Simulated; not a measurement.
## How the functional moves the response of ZnS (F-43m) (PBEsol, LDA and r²SCAN)

```
CELL_PARAMETERS angstrom
0.00000 2.67777 2.67777
2.67777 0.00000 2.67777
2.67777 2.67777 0.00000
ATOMIC_POSITIONS crystal
Zn 0.75000 0.75000 0.75000
S 0.00000 0.00000 0.00000
```

This cell (19.20 Å³ an atom) was relaxed by PAW under PBEsol, and each functional gets its own cell relaxed so. Quantity: harmonic phonons by finite displacements (no LO-TO term; negative means unstable), on a 2×2×2 q mesh.

Runs: (1) PBEsol, all-electron LAPW, scalar-relativistic; k mesh 8×8×8, fixed occupations, basis error target 1 meV/atom. (2) LDA, all-electron LAPW, scalar-relativistic; k mesh 6×6×6, fixed occupations, basis error target 0.5 meV/atom. (3) r²SCAN, all-electron LAPW, scalar-relativistic; k mesh 6×6×6, fixed occupations, basis error target 1 meV/atom.

Under PBEsol: highest mode = 335 cm⁻¹, lowest at L = 69.7 cm⁻¹, lowest at X = 89.6 cm⁻¹, highest at Γ = 279 cm⁻¹.

Task: Which way does LDA move the volume, and by how much?

Result: a = 5.297 Å, 18.58 Å³ an atom: 3.2 % smaller.

Task: What does LDA give for these quantities?

Result: 

```csv
quantity,PBEsol,LDA,change
highest mode,335 cm⁻¹,347 cm⁻¹,+3 %
lowest at L,69.7 cm⁻¹,71.1 cm⁻¹,+2 %
lowest at X,89.6 cm⁻¹,92.4 cm⁻¹,+3 %
highest at Γ,279 cm⁻¹,291 cm⁻¹,+4 %
```

Task: Which way does r²SCAN move the volume, and by how much?

Result: a = 5.389 Å, 19.56 Å³ an atom: 1.9 % larger.

Task: What does r²SCAN give for these quantities?

Result: 

```csv
quantity,PBEsol,r²SCAN,change
highest mode,335 cm⁻¹,338 cm⁻¹,under 1 %
lowest at L,69.7 cm⁻¹,72.0 cm⁻¹,+3 %
lowest at X,89.6 cm⁻¹,93.0 cm⁻¹,+4 %
highest at Γ,279 cm⁻¹,274 cm⁻¹,-2 %
```

Wall-clock times, where recorded: r2SCAN phonon run, 4.5 min on 2 threads of Arm Neoverse V1; LDA phonon run, 4.7 min on 2 threads of Arm Neoverse V1; PBEsol phonon run, 19 min on one thread of AMD EPYC 7R43 (Zen 3). Launch command of the longest: `dft run input.yaml --threads 1 --pin off --max-ram 3072MiB --backend cpu --events-out ev --progress --plain --runs-dir out`. Each time covers all that its run computed. The hosts were shared with other jobs. The program was a development build.
